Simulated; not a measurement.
# Molecular dynamics of Li3Cu2O4

Input:

```yaml
accuracy: low
crystal:
  lattice:
    - [-10.14492, 0.0, 0.0]
    - [0.0, -5.66712, 0.0]
    - [-3.601411, 0.0, 6.470458]
  atoms:
    - { symbol: Li, position: [0.5, 0.25, 0.5] }
    - { symbol: Li, position: [0.138, 0.25, 0.132] }
    - { symbol: Li, position: [0.862, 0.25, 0.868] }
    - { symbol: Cu, position: [0.3391, 0.25, 0.2729] }
    - { symbol: Cu, position: [0.6609, 0.25, 0.7271] }
    - { symbol: O, position: [0.9329, 0.25, 0.3442] }
    - { symbol: O, position: [0.0671, 0.25, 0.6558] }
    - { symbol: O, position: [0.2436, 0.25, 0.8211] }
    - { symbol: O, position: [0.7564, 0.25, 0.1789] }
    - { symbol: Li, position: [0.0, 0.0, 0.5] }
    - { symbol: Li, position: [0.638, 0.0, 0.132] }
    - { symbol: Li, position: [0.362, 0.0, 0.868] }
    - { symbol: Cu, position: [0.8391, 0.0, 0.2729] }
    - { symbol: Cu, position: [0.1609, 0.0, 0.7271] }
    - { symbol: O, position: [0.4329, 0.0, 0.3442] }
    - { symbol: O, position: [0.5671, 0.0, 0.6558] }
    - { symbol: O, position: [0.7436, 0.0, 0.8211] }
    - { symbol: O, position: [0.2564, 0.0, 0.1789] }
    - { symbol: Li, position: [0.5, 0.75, 0.5] }
    - { symbol: Li, position: [0.138, 0.75, 0.132] }
    - { symbol: Li, position: [0.862, 0.75, 0.868] }
    - { symbol: Cu, position: [0.3391, 0.75, 0.2729] }
    - { symbol: Cu, position: [0.6609, 0.75, 0.7271] }
    - { symbol: O, position: [0.9329, 0.75, 0.3442] }
    - { symbol: O, position: [0.0671, 0.75, 0.6558] }
    - { symbol: O, position: [0.2436, 0.75, 0.8211] }
    - { symbol: O, position: [0.7564, 0.75, 0.1789] }
    - { symbol: Li, position: [0.0, 0.5, 0.5] }
    - { symbol: Li, position: [0.638, 0.5, 0.132] }
    - { symbol: Li, position: [0.362, 0.5, 0.868] }
    - { symbol: Cu, position: [0.8391, 0.5, 0.2729] }
    - { symbol: Cu, position: [0.1609, 0.5, 0.7271] }
    - { symbol: O, position: [0.4329, 0.5, 0.3442] }
    - { symbol: O, position: [0.5671, 0.5, 0.6558] }
    - { symbol: O, position: [0.7436, 0.5, 0.8211] }
    - { symbol: O, position: [0.2564, 0.5, 0.1789] }
basis:
  ecutwfc: 420.0
kpoints:
  mp_grid: { grid: [1, 2, 2] }
hamiltonian:
  xc: pbesol
scf:
  occupations: { method: fermi_dirac, width: 0.05 }
  lower_state_search: "off"
md:
  timestep: 1
  n_steps: 140
  ensemble: nvt_nose_hoover
  temperature: 500.0
  initial_velocities: maxwell_boltzmann
  seed: 985138
  nose_hoover: { tau: 200.0, chain_length: 5 }
```

Run as:

```bash
$ dft run input.yaml --threads 2 --pin off --max-ram 5120MiB --backend cpu --events-out ev --progress --plain --runs-dir out
```

It starts from an unrelaxed structure (largest force component 0.45 eV/Å).

Output, in part (step lines):

```
md step     0: t =     0.00 fs  T =   500.0 K  F+E_penalty+E_count = -64124.79206278 eV  E_kin = 2.262050 eV  conserved = -64122.53001280 eV  (12 SCF iters)
md step     1: t =     1.00 fs  T =   499.8 K  F+E_penalty+E_count = -64124.79112375 eV  E_kin = 2.261125 eV  conserved = -64122.52999849 eV  (13 SCF iters)
md step     2: t =     2.00 fs  T =   496.0 K  F+E_penalty+E_count = -64124.77382260 eV  E_kin = 2.243861 eV  conserved = -64122.52996207 eV  (13 SCF iters)
md step     3: t =     3.00 fs  T =   488.7 K  F+E_penalty+E_count = -64124.74075015 eV  E_kin = 2.210847 eV  conserved = -64122.52990442 eV  (13 SCF iters)
md step     4: t =     4.00 fs  T =   478.1 K  F+E_penalty+E_count = -64124.69286376 eV  E_kin = 2.163043 eV  conserved = -64122.52982573 eV  (13 SCF iters)
md step     5: t =     5.00 fs  T =   464.6 K  F+E_penalty+E_count = -64124.63148162 eV  E_kin = 2.101770 eV  conserved = -64122.52972529 eV  (5 SCF iters)
md step     6: t =     6.00 fs  T =   448.4 K  F+E_penalty+E_count = -64124.55827137 eV  E_kin = 2.028696 eV  conserved = -64122.52960451 eV  (4 SCF iters)
md step     7: t =     7.00 fs  T =   430.1 K  F+E_penalty+E_count = -64124.47522651 eV  E_kin = 1.945814 eV  conserved = -64122.52946647 eV  (4 SCF iters)
[... lines left out ...]
```

The steps, from the saved trajectory:

```
time (fs)  T (K)  potential energy less start (eV)  conserved less start (meV/atom)
      0.0    500                             0.000                             0.00
      4.0    478                             0.099                             0.01
      8.0    410                             0.407                             0.02
     12.0    325                             0.794                             0.04
     16.0    256                             1.108                             0.05
     20.0    221                             1.266                             0.04
     24.0    217                             1.284                             0.04
     28.0    232                             1.216                             0.03
     32.0    254                             1.122                             0.02
     36.0    268                             1.062                             0.02
     40.0    265                             1.077                             0.02
     44.0    254                             1.132                             0.03
     48.0    256                             1.128                             0.04
     52.0    275                             1.047                             0.03
     56.0    292                             0.976                             0.02
     60.0    294                             0.971                             0.02
     64.0    285                             1.020                             0.03
     68.0    275                             1.073                             0.03
     72.0    276                             1.074                             0.03
     76.0    290                             1.019                             0.03
     80.0    305                             0.962                             0.02
     84.0    310                             0.948                             0.02
     88.0    302                             0.994                             0.02
     92.0    281                             1.098                             0.03
     96.0    260                             1.204                             0.04
    100.0    256                             1.232                             0.04
    104.0    266                             1.196                             0.03
    108.0    272                             1.181                             0.02
    112.0    264                             1.230                             0.03
    116.0    248                             1.311                             0.04
    120.0    244                             1.339                             0.05
    124.0    267                             1.248                             0.04
    128.0    305                             1.089                             0.03
    132.0    334                             0.975                             0.02
    136.0    338                             0.969                             0.02
    140.0    324                             1.049                             0.03
```

All steps were run. The conserved energy stayed within 0.046 meV per atom of its start (net change 0.032 meV per atom), so the integration is sound. The mean temperature of the second half is 43 % below the set value. A run of 0.14 ps of so small a system gives no equilibrium averages. Limits of this set-up: coarse k mesh, low accuracy level.

Mean squared displacements from the first frame to the last, about the centre of mass: Li 0.11 Å², Cu 0.03 Å², O 0.03 Å².

Last frame:

```xyz
36
Lattice="-10.1449 0.0000 0.0000 0.0000 -5.6671 0.0000 -3.6014 0.0000 6.4705" Properties=species:S:1:pos:R:3
Li -6.669 -1.275 3.531
Li -1.842 -1.504 0.659
Li -11.859 -1.568 5.689
Cu -4.426 -1.519 1.718
Cu -9.428 -1.478 4.820
O -10.619 -1.391 2.094
O -3.017 -1.324 4.384
O -5.520 -1.380 5.138
O -8.218 -1.338 1.270
Li -2.234 -0.039 2.774
Li -7.014 0.163 1.075
Li -6.903 -0.019 5.741
Cu -9.511 0.044 1.538
Cu -4.327 0.051 4.835
O -5.485 0.027 2.289
O -8.223 -0.151 4.477
O -10.396 0.029 5.498
O -3.234 -0.049 1.186
Li -6.383 -4.152 3.417
Li -1.756 -4.152 0.499
Li -11.877 -4.230 5.602
Cu -4.371 -4.263 1.682
Cu -9.331 -4.332 4.931
O -10.617 -4.153 2.049
O -3.150 -4.249 4.263
O -5.491 -4.205 5.188
O -8.379 -4.232 1.018
Li -1.807 -2.763 2.958
Li -6.764 -2.653 0.782
Li -6.846 -2.734 5.689
Cu -9.399 -2.785 1.637
Cu -4.272 -2.776 4.695
O -5.618 -2.975 2.213
O -8.192 -2.879 4.481
O -10.527 -2.884 5.372
O -3.130 -2.872 1.124
```

Run time: 6.7 min on 2 CPU threads of a shared host.
